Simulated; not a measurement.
## MoWS4 under changes of volume

One of the cells (31.645 Å³/atom); the others are scaled copies at fixed shape and fractional positions:

```xyz
6
Lattice="3.1849 0.0000 0.0000 -1.5924 2.7582 0.0000 0.0000 0.0000 21.6141" Properties=species:S:1:pos:R:3 pbc="T T T"
W     1.5924    0.9194    9.7433
Mo    0.0000    1.8388    3.2655
S     0.0000    1.8388    8.1840
S     1.5924    0.9194    4.8163
S     1.5924    0.9194    1.7153
S     0.0000    1.8388   11.3019
```

| Item | Value |
| --- | --- |
| Program | unnamed code |
| Functional | PBE |
| Potentials or basis | built-in PAW |
| Cutoff | 420 eV (not typed: the program's choice for these potentials) |
| k mesh | 10 × 10 × 2 |
| Occupations | fermi-dirac, width 0.05 eV |
| Spin | no spin polarisation |

| volume (Å³/atom) | energy over the lowest point (meV/atom) | gap on the mesh (eV) | largest force (eV/Å) |
| --- | --- | --- | --- |
| 29.746 | 45.44 | 1.40 | 1.492 |
| 30.379 | 21.95 | 1.37 | 1.050 |
| 31.012 | 7.11 | 1.34 | 0.642 |
| 31.645 | 0.06 | 1.30 | 0.265 |
| 32.278 | 0.00 | 1.27 | 0.133 |
| 32.911 | ? | ? | ? |
| 33.544 | 18.09 | 1.21 | 0.743 |

Task: What does the run at 32.911 Å³/atom give?

Result: Energy over the lowest point 6.22 meV/atom; gap on the mesh 1.24 eV; largest force 0.449 eV/Å.

Worked out: A Birch-Murnaghan fit of order 3 (a polynomial in V^(-2/3)) to the other rows has its minimum at 31.96 Å³/atom with B0 = V·E''(V) = 85 GPa and B' = 4.4 at fixed shape and positions, which overstates the stiffness. It gives 6.22 meV/atom at 32.911 Å³/atom, against the run's 6.22. A straight line through the other rows of the gap, of slope -1.61 eV per unit of ln V, gives 1.24 eV, against the run's 1.24.

Energies are extrapolated to zero smearing.

Caveats: spin-orbit coupling is left out, which moves the levels of the heavy elements.

A mesh can miss the band edges.

Cost: 7 timed runs behind this (PBE single point; inputs of 6 atoms) needed 6.7 to 10 s of wall time each (median 7.7 s), on 2 threads of Intel Xeon Platinum 8223CL (Skylake/Cascade Lake). Launch command: `dft run input.yaml --threads 2 --pin off --max-ram 5120MiB --backend cpu --events-out ev --progress --plain --runs-dir out`. The hosts were shared with other jobs. The program was a development build.
